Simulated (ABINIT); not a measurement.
Input of an ABINIT 10.8.3 (patched build) run:

run.abi

```
ndtset 2

pp_dirpath "./"
pseudos "Ta.LDA_PW-JTH.xml, O.LDA_PW-JTH.xml"

acell 3*1.0
rprim
     6.4265440912     0.0000000000     0.0000000000
    -0.0152329893     7.2948128995     0.0000000000
    -1.3225485620    -0.2046388634    15.4611945697
ntypat 2
znucl 73 8
natom 7
typat 1 1 2 2 2 2 2
xred
     0.5112870000     0.9962310000     0.5382610000
     0.9072620000     0.0085620000     0.9801510000
     0.5802890000     0.0003440000     0.7739940000
     0.9828890000     0.9861870000     0.4301210000
     0.4724740000     0.0085800000     0.1014310000
     0.4936770000     0.4934820000     0.5479100000
     0.9921220000     0.5066140000     0.9581320000
chkprim 0
chksymtnons 0
tolsym 1.0e-6

ecut 23.0
pawecutdg 45.0
pawovlp 30

ixc 7

occopt 3
tsmear 0.05 eV

nstep 100

iomode 3
prtwf 0
prteig 0
prtebands 0
prtden1 1

kptopt1 1
ngkpt1 7 6 3
nshiftk1 1
shiftk1 0.0 0.0 0.0
nband1 34
tolvrs1 1.0e-9

iscf2 -2
getden2 1
nband2 40
nbdbuf2 4
tolwfr2 1.0e-11
kptopt2 -2
ndivsm2 8
prteig2 1
kptbounds2
     0.5000000000     0.0000000000     0.0000000000
     0.0000000000     0.0000000000     0.0000000000
     0.0000000000    -0.5000000000     0.0000000000
```

Potentials or basis: JTH PAW LDA v2.0.

Command:

```console
$ abinit run.abi > log 2>&1
```

(1) Predict the pressure.

(2) Estimate the band gap along the path.

(3) Estimate the band gap on the k mesh.

(4) Predict the largest force.

Results:

(1) -10.1 GPa.

(2) 2.46 eV, indirect (least direct gap 3.28 eV).

(3) 2.43 eV, indirect (least direct gap 2.91 eV).

(4) 0.781 eV/Å.

Caveat: spin-orbit coupling is left out, which moves the levels of the heavy elements; the atomic spheres overlap.

Run time: a run of the LDA band structure behind this (7 atoms in its input) took 12 min of wall time on one thread of Arm Neoverse V1. The host was shared with other jobs, which can slow a run.
